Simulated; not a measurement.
Computed with DFT PBE, scalar-relativistic, plane waves, PAW. All cells share a 420 eV cutoff and Γ-centred k meshes spaced at most about 0.3 Å⁻¹ (about 0.25 or finer for metals, 2π included). No spin polarisation.

Temperature and zero-point effects are left out.

Two relaxed structures of Ag2F:

1. Space group P-4m2 (No. 115), tetragonal, a = 2.983 Å, c = 5.636 Å. Around Ag lie 2 F at 2.36 Å and 8 Ag at 2.88–2.98 Å; F has 4 Ag at 2.36 Å and 4 F at 2.98 Å.

2. Space group P6/mmm (No. 191), hexagonal, a = 2.958 Å, c = 6.849 Å. Around Ag lie 1 F at 2.11 Å, 1 Ag at 2.63 Å and 6 Ag at 2.96 Å; F is surrounded by 2 Ag at 2.11 Å.

Task: Which is lower in energy, and by how much?

Result: Cell 1 is lower, by 174 meV/atom. Cell 1 has space group P-4m2 (No. 115), 16.7 Å³/atom and no gap on its mesh; cell 2 has space group P6/mmm (No. 191), 17.3 Å³/atom and no gap. Counting F atoms around Ag (those within 1.25 times the shortest such distance or 1.15 times the sum of covalent radii), cell 1 has Ag 2 and cell 2 has Ag 1. The denser one is the lower, and pressure would at first widen the difference. Both come from invented guesses. Shaken at random and relaxed again, cell 1 came back. The lowest form computed isn't among them: it has the anti-cadmium iodide type, space group P-3m1 (No. 164), 15.5 Å³/atom, is reached from a cell as deposited in COD and lies 38 meV/atom below the best shown. Checks on cell 1: no imaginary mode at Γ (other wave vectors untested).

In P-4m2, P6/mmm an odd number of electrons in the primitive cell allows no gap without spin; a larger cell or a magnetic state could open one. A magnetic state wasn't ruled out in cells without spin, among them P-4m2, P6/mmm. Cells without such a test can be saddle points. Some types were kept out of the candidates beforehand, so the set may lack a known form.
